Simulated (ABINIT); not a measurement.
Runs of ABINIT 10.8.3 (patched build) on SnAs. It takes space group Fm-3m (No. 225, cubic). Conventional cell: a = 5.681 Å, b = 5.681 Å, c = 5.681 Å, α = 90.00°, β = 90.00°, γ = 90.00°. Sn (site symmetry m-3m) is surrounded by 6 As at 2.84 Å. As (site symmetry m-3m) is surrounded by 6 Sn at 2.84 Å. 

| task | level | potentials or basis | spin | cutoff (eV) | fine-grid cutoff | gap on the mesh (eV) | pressure (GPa) | V0 of scaled cells (Å³/atom) | B0 (GPa) |
| --- | --- | --- | --- | --- | --- | --- | --- | --- | --- |
| band structure | r2SCAN | JTH PAW PBE v2.0 | off | 707 | 1306.15 eV | none | (c) | - | - |
| band structure | HCTH407 | JTH PAW PBE v2.0 | off | 599 | 1197.3 eV | none | (a) | - | - |
| equation of state | BP86+D3 | JTH PAW PBE v2.0 | off | 599 | 1197.3 eV | - | - | 23.91 | 65 |
| equation of state | SOGGA | JTH PAW PBE v2.0 | off | 599 | 1197.3 eV | - | - | 22.96 | 75 |
| band structure | LDA | JTH PAW LDA v2.0 sp | SOC, no magnetisation | 408 | 816.342 eV | none | -0.2 | - | - |
| band structure | SCAN | JTH PAW PBE v2.0 | off | 707 | 1306.15 eV | none | (b) | - | - |
| band structure | WC | JTH PAW PBE v2.0 | SOC, no magnetisation | 599 | 1197.3 eV | none | 1.8 | - | - |
| band structure | BLYP | JTH PAW PBE v2.0 | off | 599 | 1197.3 eV | none | 10.2 | - | - |
| band structure | r2SCAN | JTH PAW PBE v2.0 sp | off | 490 | 979.61 eV | none | - | - | - |
| band structure | WC | JTH PAW PBE v2.0 | off | 599 | 1197.3 eV | none | 1.8 | - | - |

Alike in all rows: cell as given; k mesh 8 × 8 × 8; smearing fermi-dirac 0.05 eV.

Fill in the values left out.

(a) 6.0; (b) 2.5; (c) 2.7.

Caveats: the PAW data sets were made with another functional, which shifts forces and pressure a little (some runs); spin-orbit coupling is left out, which moves the levels of the heavy elements (some runs); pressures at fixed basis lie under the slope of the energies (some runs); this set keeps more shells in the core, which shifts pressures and gaps (some runs).

A k mesh can miss the band edges, and rows without SOC leave out spin-orbit coupling on As, Sn.

A gap of «none» marks a metal or a gap under the smearing width.

The runs don't all hold the same shells in valence.

Runs at the PBE level aren't shown here.

Time and hardware: 10 timed runs behind this (inputs of 2 atoms) needed 96 s to 9.2 min of wall time each (median 2.5 min), on one thread of Arm Neoverse V2. Among them: WC band structure, 96 s; LDA band structure with spin-orbit coupling, 2 min; HCTH407 band structure, 2.1 min; SOGGA equation of state, 3.1 min; r2SCAN band structure (2 runs), 1.9 to 7.3 min each; SCAN band structure, 9.2 min. Launch command: `abinit run.abi > log 2>&1`. Each time covers all that its run computed. The hosts were shared, so the times are rough.
